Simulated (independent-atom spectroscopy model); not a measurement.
**Simulated characterisation of Tl₃BS₃**

Density 6.84 g/cm³ (from a cell in the Crystallography Open Database); formula mass 720 g/mol; mass fractions Tl 85.1 %, B 1.5 %, S 13.4 %.

**Photoelectron survey.** Simulated without chemical shifts from Dirac-Slater cross sections, dipole angular factors and TPP-2M paths; analyser transmission is flat. The TPP-2M gap parameter is set to 0, which shortens the paths if the solid is an insulator. Listed are full shells bound by more than 14 eV, with kinetic energy above 150 eV and area above 1 % of the strongest (a doublet is listed only if both partners pass the cuts on binding and kinetic energy, and then whole if its stronger partner passes 1 %); Auger lines and the 2s levels of N, O and F are left out, and shallow levels are bands in real solids.

Conditions: photon energy 1486.7 eV, 60° between source and analyser.

```
binding energy (eV)  assignment  relative intensity
               73.5    Tl 5p3/2                11.5
               94.6    Tl 5p1/2                 4.6
              117.8    Tl 4f7/2               100.0
              122.2    Tl 4f5/2                78.4
              136.0       Tl 5s                 4.7
              162.5     S 2p3/2                 9.4
              163.6     S 2p1/2                 4.8
              188.0        B 1s                 1.4
              230.9        S 2s                12.4
              385.0    Tl 4d5/2                93.8
              405.7    Tl 4d3/2                62.6
              609.5    Tl 4p3/2                39.6
              720.5    Tl 4p1/2                12.3
              846.2       Tl 4s                10.3
```

**Photon attenuation.** Calculated by the mixture rule from the Elam, Ravel and Sieber tables (narrow beam).

```
hν (keV)  μ/ρ (cm²/g)  half-value layer (mm)  photo (%)  coherent (%)  incoherent (%)
    3.09         1900               0.000533       99.5           0.5             0.0
      10        114.0                0.00889       96.2           3.8             0.0
      15        129.5                0.00782       97.8           2.2             0.1
      30        25.22                 0.0402       95.0           4.7             0.4
      40        11.93                 0.0850       92.6           6.6             0.8
      50        6.680                  0.152       90.1           8.3             1.6
      80        2.023                  0.501       81.8          12.9             5.3
     222       0.6643                   1.53       79.6           6.6            13.8
   661.7       0.1037                   9.77       34.2           5.4            60.4
     765      0.08883                   11.4       29.1           4.8            66.2
```

**Core-loss edges.** Calculated core-loss signals from Born partial cross sections, each subshell integrated from its own tabulated edge; fine structure, white lines and giant resonances are missing. Listed are K, p, d and f edges from 35 to 3200 eV; where a pair is split by more than 0.35 of the window only the lower edge is given, and overlap of windows is ignored.

Conditions: 80 keV beam, collection semi-angle 20 mrad, window 50 eV.

```
edge (eV)  assignment  relative intensity  cross section (b)
       74       Tl O3                97.0              47200
      118     Tl N6,7                19.6               9540
      162      S L2,3               100.0              48700
      188         B K                 8.4              12200
      385       Tl N5                 1.8                900
      610       Tl N3                0.92                447
     2389       Tl M5               0.087               42.3
     2472         S K               0.033               16.0
     2957       Tl M3               0.021               10.3
```

**Electron mean free paths.** Computed with TPP-2M (inelastic) and free-atom Dirac partial waves (elastic, transport); the effective attenuation length for overlayers is L = λ(1 − 0.738 ω) with albedo ω = λ/(λ + λ_tr). The TPP-2M gap parameter is set to 0, which shortens the paths if the solid is an insulator. Both formulas are extrapolated above 2 keV.

TPP-2M valence count per formula unit: 30; free-electron plasmon energy 15.4 eV.

```csv
energy (eV),inelastic λ (nm),elastic (nm),transport (nm),albedo,attenuation length (nm)
100,0.548,0.359,1.09,0.334,0.413
200,0.746,0.484,2.29,0.246,0.611
204,0.755,0.490,2.32,0.245,0.618
700,1.69,1.07,4.98,0.254,1.38
1000,2.21,1.31,6.67,0.249,1.80
4630,7.48,3.15,39.2,0.160,6.60
5000,7.97,3.29,43.3,0.155,7.06
8000,11.8,4.41,83.6,0.124,10.7
```
